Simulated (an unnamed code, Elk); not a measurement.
CuCl by two all-electron programs

```
Cu Cl
1.0
     3.91000    0.00000    0.00000
    -1.95500    3.38616    0.00000
     0.00000    0.00000    6.42000
Cu Cl
2 2
Direct
  0.33333 0.66667 0.00000
  0.66667 0.33333 0.50000
  0.33333 0.66667 0.38500
  0.66667 0.33333 0.88500
```

Atom numbers follow the list: Cu1, Cu2, Cl3, Cl4.

The cell is COD entry 9008865, as deposited and not checked against the literature; nothing was relaxed.

All numbers are computed: DFT, PBE, all-electron LAPW, scalar-relativistic (unnamed code); DFT, PBE, all-electron APW+lo, Dirac cores, scalar-relativistic bands (Elk 11.2.3 with local patches).

For LAPW: a Γ-centred 12×12×7 k mesh, Fermi–Dirac smearing of 0.03 eV, basis error target 0.5 meV/atom, no spin polarisation. Elk uses a Γ-centred 9×9×5 k mesh, Fermi–Dirac smearing of 0.0816 eV, R·Kmax = 8 on the mean sphere radius, lmax = 10; local orbitals for empty d or f shells were added to the species files.

Levels are in eV from the valence-band top of each run, named by the unnamed code's filling and matched by band index.

Problem. Give the gap or its absence and band levels at some symmetry points as each program finds them.

Solution. Gap: 0.44 eV, direct at Γ.
```tsv
quantity	unnamed code	Elk	difference
band gap (eV)	0.442	0.440	-0.002
third level below zero at H (0.333, 0.333, 0.500)	-1.036	-1.035	+0.001
highest filled level at H (0.333, 0.333, 0.500)	-0.738	-0.736	+0.002
lowest empty level at H (0.333, 0.333, 0.500)	4.173	4.165	-0.008
third empty level at H (0.333, 0.333, 0.500)	5.698	5.709	+0.011
third level below zero at A (0.000, 0.000, 0.500)	-0.223	-0.223	0.000
lowest empty level at A (0.000, 0.000, 0.500)	2.016	2.012	-0.004
third empty level at A (0.000, 0.000, 0.500)	5.688	5.690	+0.002
third level below zero at L (0.500, 0.000, 0.500)	-0.782	-0.781	+0.001
highest filled level at L (0.500, 0.000, 0.500)	-0.758	-0.757	+0.001
lowest empty level at L (0.500, 0.000, 0.500)	3.254	3.253	-0.001
third empty level at L (0.500, 0.000, 0.500)	5.114	5.112	-0.002
```

Problem. How closely do the listed levels (all under 8 eV) agree, and where least?

Solution. On average within 3 meV; the largest difference is 11 meV, for the third empty level at H (0.333, 0.333, 0.500). Mesh, smearing or basis can differ between the runs, so the differences give a measure of numerical error and don't rank the programs.

Wall-clock times with 4 atoms in the input: unnamed code, 80 s on one thread (processor not recorded). The times give a sense of scale. Some hosts were shared, so the times are rough. The unnamed code was a development build.
